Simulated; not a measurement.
## Does relaxation matter for the field gradients of Al5HO8?

Start: an entry of the Crystallography Open Database (COD; perhaps a calculated or model structure), taken as it stands.

Space group P6_3mc (No. 186); a = 5.6153, c = 8.8249 Å, γ = 120.00°.

| site | Wyckoff | site symmetry | x | y | z |
| --- | --- | --- | --- | --- | --- |
| Al1 | 6c | .m. | 0.1657 | 0.3314 | 0.3647 |
| Al7 | 2b | 3m. | 0.6667 | 0.3333 | 0.1589 |
| Al9 | 2b | 3m. | 0.3333 | 0.6667 | 0.0474 |
| H | 2a | 3m. | 0.0000 | 0.0000 | 0.0935 |
| O13 | 2a | 3m. | 0.0000 | 0.0000 | 0.9825 |
| O15 | 6c | .m. | 0.5145 | 0.0290 | 0.0002 |
| O21 | 6c | .m. | 0.3315 | 0.1658 | 0.2622 |
| O27 | 2b | 3m. | 0.3333 | 0.6667 | 0.2545 |

One atom of each set is listed.

Method: Kohn–Sham DFT, PBE, plane waves and PAW, scalar-relativistic, 420 eV cutoff, Γ-centred 5×5×3 k-points, Fermi–Dirac smearing 0.02 eV.

The largest force at the start is 0.36 eV/Å. Relaxing the ions at fixed cell moves them by 0.023 Å at most (atom 11, H) and 0.009 Å rms. End positions:

Al1 (0.1657, 0.3315, 0.3647)
Al7 (0.6667, 0.3333, 0.1583)
Al9 (0.3333, 0.6667, 0.0462)
H (0.0000, 0.0000, 0.0961)
O13 (0.0000, 0.0000, 0.9841)
O15 (0.5145, 0.0291, 0.0003)
O21 (0.3316, 0.1658, 0.2617)
O27 (0.3333, 0.6667, 0.2533)

```tsv
site	moved (Å)	first shell before	first shell after	V_zz before (10²¹ V/m²)	η before
Al1	0.000	6 O at 1.85–1.97 Å	6 O at 1.85–1.97 Å	1.34	0.76
Al7	0.005	6 O at 1.87–2.04 Å	6 O at 1.87–2.03 Å	0.60	0.00
Al9	0.011	4 O at 1.81–1.83 Å	4 O at 1.81–1.83 Å	1.80	0.00
H	0.023	1 O at 0.98 Å	1 O at 0.99 Å	3.64	0.00
O13	0.014	1 H at 0.98 Å, 3 Al at 1.92 Å	1 H at 0.99 Å, 3 Al at 1.93 Å	10.18	0.00
O15	0.001	4 Al at 1.81–2.04 Å	4 Al at 1.81–2.03 Å	3.11	0.05
O21	0.005	3 Al at 1.85–1.87 Å; also 1 H at 2.19 Å	3 Al at 1.85–1.87 Å; also 1 H at 2.18 Å	-4.81	0.50
O27	0.010	4 Al at 1.83–1.90 Å	4 Al at 1.83–1.90 Å	2.52	0.00
```

Problem. What are V_zz and η after the relaxation?

Solution. 

```tsv
site	V_zz after	η after	change of V_zz
Al1	1.37	0.74	+0.03
Al7	0.58	0.00	-0.02
Al9	1.88	0.00	+0.08
H	3.41	0.00	-0.23
O13	10.26	0.00	+0.08
O15	3.09	0.03	-0.02
O21	-4.80	0.53	+0.01
O27	2.59	0.00	+0.07
```

The largest change of V_zz is on H, from 3.64 to 3.41. In per cent, |V_zz| changes by -3 to +5 on Al, -6 on H, 0 to +3 on O (all sites that start above 0.5).

Of two timed runs behind this (inputs of 28 atoms), the shorter took 27 s of wall time and the longer 59 s, on one thread of Arm Neoverse V2. Launch command: `dft run input.yaml --threads 1 --pin off --max-ram 2560MiB --backend cpu --events-out ev --progress --plain --runs-dir out`. The hosts were shared, so the times are rough. The program was a development build.
